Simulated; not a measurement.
Computed with an electronic-structure code, not measured. Plane-wave DFT: an element X is put into a periodic supercell of the crystal below and the atoms relax. X is one of the candidates, and is told by the neutral defect's formation energy over the elements (uncorrected), its moments where the run had spin, and its relaxed neighbours, eight at most.

```
cell
1.0
    -3.3726    3.3726    2.6621
     3.3726   -3.3726    2.6621
     3.3726    3.3726   -2.6621
Al Mo Yb
4 2 1
Direct
  0.3047 0.3047 0.6094
  0.6953 0.3047 0.0000
  0.3047 0.6953 0.0000
  0.6953 0.6953 0.3906
  0.2500 0.7500 0.5000
  0.7500 0.2500 0.5000
  0.0000 0.0000 0.0000
```

host atoms in supercell: 28
functional: PBE
wave cutoff: 420 eV
k mesh: 3, 3, 3
k shift: 0, 0, 0 mesh steps
gaussian smearing: 0.05 eV
start displacement: 0.05 angstrom
electrons started on: no chosen atoms
candidate elements: N, F, P, Ti, Zr, Nb
found formation energy: -1.122 eV
found largest move from host sites: 0.44 angstrom

| supercell vector | supercell times a (host cell vectors) | supercell times b (host cell vectors) | supercell times c (host cell vectors) |
| --- | --- | --- | --- |
| A | 0 | -1 | 1 |
| B | 1 | 0 | -1 |
| C | 1 | 2 | 1 |

```json
{"change element": "X", "change kind": "interstitial", "change place a (host cell vectors)": "1", "change place b (host cell vectors)": "0.2917", "change place c (host cell vectors)": "-0.7083"}
```

```json
{"found neighbour element": "Al", "found neighbour distance (angstrom)": "1.878"}
{"found neighbour element": "Yb", "found neighbour distance (angstrom)": "2.177"}
{"found neighbour element": "Mo", "found neighbour distance (angstrom)": "2.219"}
{"found neighbour element": "Mo", "found neighbour distance (angstrom)": "2.219"}
{"found neighbour element": "Al", "found neighbour distance (angstrom)": "2.626"}
{"found neighbour element": "Al", "found neighbour distance (angstrom)": "2.93"}
{"found neighbour element": "Al", "found neighbour distance (angstrom)": "2.931"}
```

Question: Which element is X?

Answer: F.

Caveats: 4f shell without a U, which puts 4f levels too near the Fermi level; one random start near the defect, so other minima are possible; the supercell is small.

Wall times: PBE single point (28 atoms), 8 s; PBE cell relaxation (7 atoms), 15 s; PBE relaxation (29 atoms), 5.5 min. They ran on 8 threads of Arm Neoverse V1. Launch command: `dft run input.yaml --threads 8 --pin off --max-ram 14336MiB --backend cpu --events-out ev --progress --plain --runs-dir out`. The times give a sense of scale, and aren't a controlled comparison. The machines were shared, and the program was a development build.
